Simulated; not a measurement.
**Calculated with an electronic-structure code: GdMg2, settings compared**

The command:

```bash
dft run input.yaml --threads 1 --pin off --max-ram 2560MiB --backend cpu --events-out ev --progress --plain --runs-dir out
```

Input:

```yaml
crystal:
  lattice:
    - [0.0, 4.22854223, 4.22854223]
    - [4.22854223, 0.0, 4.22854223]
    - [4.22854223, 4.22854223, 0.0]
  atoms:
    - { symbol: Mg, position: [0.625, 0.625, 0.625] }
    - { symbol: Mg, position: [0.125, 0.625, 0.625] }
    - { symbol: Mg, position: [0.625, 0.625, 0.125] }
    - { symbol: Mg, position: [0.625, 0.125, 0.625] }
    - { symbol: Gd, position: [0.0, 0.0, 0.0], spin: 7.3 }
    - { symbol: Gd, position: [0.25, 0.25, 0.25], spin: 7.3 }
kpoints:
  mp_grid: { grid: [4, 4, 4], shift: [0, 0, 0] }
magnetization:
  spin_polarized: true
scf:
  occupations: { method: fermi_dirac }
hamiltonian:
  pseudopotentials: { kind: paw }
  xc: pbe
basis:
  ecutwfc: 420
output:
  forces: true
  stress: true
  eigenvalues: true
  write_density: true
  write_potential: true
  elf: true
  volumetric_format: npy
```

Origin of the cell: a database entry, scaled a little.

The smearing width isn't typed, so it takes its default of 0.1 eV.

Output of this run (shortened):

```
Pseudopotentials: kind: paw
Pseudopotential: Mg, paw, valence charge 10, recommended cutoff 420 eV (normal), Mg.paw
Pseudopotential: Gd, paw, valence charge 18, recommended cutoff 420 eV (normal), Gd.paw
Functional definition: PBE
  exchange = pbe_x(kappa = kappa, mu = beta*pi^2/3)
  correlation = pbe_c(beta = beta)
Crystal: 6 atoms, lattice volume = 151.217 Å³
Basis set: ecut = 420 eV, 2891 PW (Γ), exchange–correlation on 80×80×80 points (8 copies of the dense FFT grid, shifted against one another)
Bands: 55, of which v1, the nominal top of the filled ones, is band 38 counted from 1 (37 counted from 0)
Symmetry: 48 space group operations
Space group: Fd-3m (ITA 227), of the structure as read, at distance tolerance 5.3e-5 Å
Magnetic group: BNS 227.128 (UNI 1630), of the structure as read, at distance tolerance 5.3e-5 Å
[… 7 lines left out …]
Starting moments: Σ|m| = 14.6 μB on 2 of 6 sites
Functional: x = pbe(κ = 0.804, μ = 0.219515), c = pbe(β = 0.066725)
SCF iter   1: F=—  HF=-26360.001776 eV  Δρ=1.60e-2  dr2=4.38e-1  dr2_m=1.50e-1  M=14.656 μB ∫|m|=14.680 μB
SCF iter   2: F=—  HF=-26360.049105 eV  Δρ=1.41e-2  dr2=3.39e-1  dr2_m=1.04e-1  M=14.705 μB ∫|m|=14.733 μB
SCF iter   3: F=—  HF=-26360.250133 eV  Δρ=4.82e-3  dr2=3.42e-2  dr2_m=2.08e-2  M=14.950 μB ∫|m|=14.994 μB
SCF iter   4: F=—  HF=-26360.259641 eV  Δρ=2.19e-3  dr2=1.60e-2  dr2_m=1.90e-3  M=15.153 μB ∫|m|=15.206 μB  defer=3
SCF iter   5: F=—  HF=-26360.268853 eV  Δρ=7.00e-4  dr2=1.00e-3  dr2_m=4.65e-4  M=15.287 μB ∫|m|=15.337 μB  defer=3
[… 3 lines left out …]
SCF iter   9: F=—  HF=-26360.271655 eV  Δρ=1.18e-5  dr2=6.69e-7  dr2_m=3.32e-8  M=15.503 μB ∫|m|=15.553 μB  defer=2
SCF iter  10: F=—  HF=-26360.271655 eV  Δρ=2.62e-6  dr2=2.62e-8  dr2_m=5.02e-9  M=15.503 μB ∫|m|=15.552 μB  defer=2
SCF iter  11: F=-26360.271655 eV  HF=-26360.271655 eV  Δρ=1.38e-6  dr2=7.65e-9  dr2_m=5.33e-10  M=15.503 μB ∫|m|=15.552 μB
SCF iter  12: F=-26360.271655 eV  HF=-26360.271655 eV  Δρ=4.79e-6  dr2=3.99e-8  dr2_m=7.54e-9  M=15.503 μB ∫|m|=15.553 μB
SCF iter  13: F=-26360.271655 eV  HF=-26360.271655 eV  Δρ=4.20e-6  dr2=5.40e-8  dr2_m=3.22e-9  M=15.503 μB ∫|m|=15.552 μB
SCF 1 converged in 13 iterations: F = -26360.271655 eV  dr2 = 5.40e-8
the search or the solves at the SCF's close seem to have found levels that the self-consistency loop had missed (the run counts 1). By its estimate they hold under 1e-12 electrons; where the […]
SCF converged after 13 iterations
an eigenvalue changed by more than its tolerance at an iteration that met the thresholds in force, so the SCF went on 2 times, its first undamped step at iteration 12: the last check found none over its tolerance
Magnetization: 15.5028 μB (45.7514 up, 30.2486 down)
Absolute magnetization: 15.5538 μB (∫|ρ↑−ρ↓|, with the PAW one-centre terms)
Spin contamination: 0.0841 ħ² per cell (⟨S²⟩ above its minimum at these occupations)
Per-site moments (μB) at R_I (Å): [(0.023140, 1.233388), (0.023140, 1.233388), (0.023140, 1.233388), (0.023140, 1.233388), (7.292213, 1.446275), (7.292213, 1.446275)]
Free energy (F): -26360.271655 eV
Harris-Foulkes:  -26360.271655 eV  (|F-HF|=7.01e-8)
Internal energy: -26359.980701 eV  (E = F + TS)
E sigma→0 (E₀):  -26360.126178 eV
Entropy (-TS):   -0.290954 eV (-48.492 meV/atom)
Fermi energy:    8.751544 eV
--- Per-component energies (eV) ---
  E_band       = -1474.819187
  E_kinetic    = 1104.259729
  E_local      = -10642.630645  (includes V_loc(G=0)·N_el)
  E_nonlocal   = 964.937829
  E_hartree    = 4034.986339
  E_xc         = -579.897761
  E_vxc        = -652.116300  (∫ρ·V_xc dr)
  E_paw        = -14068.982503  (= ΣΔE_a)
  E_vpaw       = -319.224659  (= ΣTr[D̂ρ^β])
  E_aug_tail   = -0.000010  (compensation charges beyond the density's cutoff)
  E_ewald      = -7172.653679
  E_smearing   = -0.290954  (= −TS)
[… 4 lines left out …]
  atom   2  Mg     0.000000    -0.000000    -0.000000
  atom   3  Mg     0.000000     0.000000     0.000000
  atom   4  Mg     0.000000     0.000000    -0.000000
  atom   5  Gd    -0.000000     0.000000     0.000000
  atom   6  Gd    -0.000000    -0.000000    -0.000000
  max |Σ_I F_I| component: 1.59e-18 eV/Å
--- Stress (GPa, compression-positive) ---
        2.414682       0.000000       0.000000
        0.000000       2.414682      -0.000000
        0.000000       0.000000       2.414682
  P = ⅓ Tr σ = 2.4147 GPa (24.147 kbar)
```

The same input was run again with these changes:

1. `scf.lower_state_search` default → "off"; `scf.occupations.method` fermi_dirac → gaussian; `scf.occupations.width` default → 0.01
2. `basis.ecutrho_ratio` default → 9
3. `hamiltonian.pseudopotentials` { kind: paw } → { kind: nc, accuracy: standard }; `basis.ecutwfc` 420 → "25.7 Ry"

```json
{"run": "base", "end": "converged", "SCF iterations": "13", "P (GPa)": "2.41", "max force component (eV/Å)": "0.000", "moment (μB)": "15.50", "ΔE(σ→0) (meV/atom)": "0"}
{"run": "1", "end": "converged", "SCF iterations": "23", "P (GPa)": "2.06", "max force component (eV/Å)": "0.000", "moment (μB)": "14.94", "ΔE(σ→0) (meV/atom)": "0.13"}
{"run": "2", "end": "converged", "SCF iterations": "11", "P (GPa)": "2.41", "max force component (eV/Å)": "0.000", "moment (μB)": "15.50", "ΔE(σ→0) (meV/atom)": "0.00"}
{"run": "3", "end": "input refused", "SCF iterations": "0", "P (GPa)": "–", "max force component (eV/Å)": "–", "moment (μB)": "–", "ΔE(σ→0) (meV/atom)": "–"}
```

Energies are compared only where functional, datasets, charge and starting cell are the same.

Caveats of the base run: f shells without a U or exact exchange are poorly placed; no spin-orbit coupling, though heavy elements are present; one start, so the magnetic state may not be the lowest; the k mesh is coarse if the cell is a metal.

The base run ran for 9.1 s of wall time on 1 CPU thread(s) of a shared host, from the program's own first density.
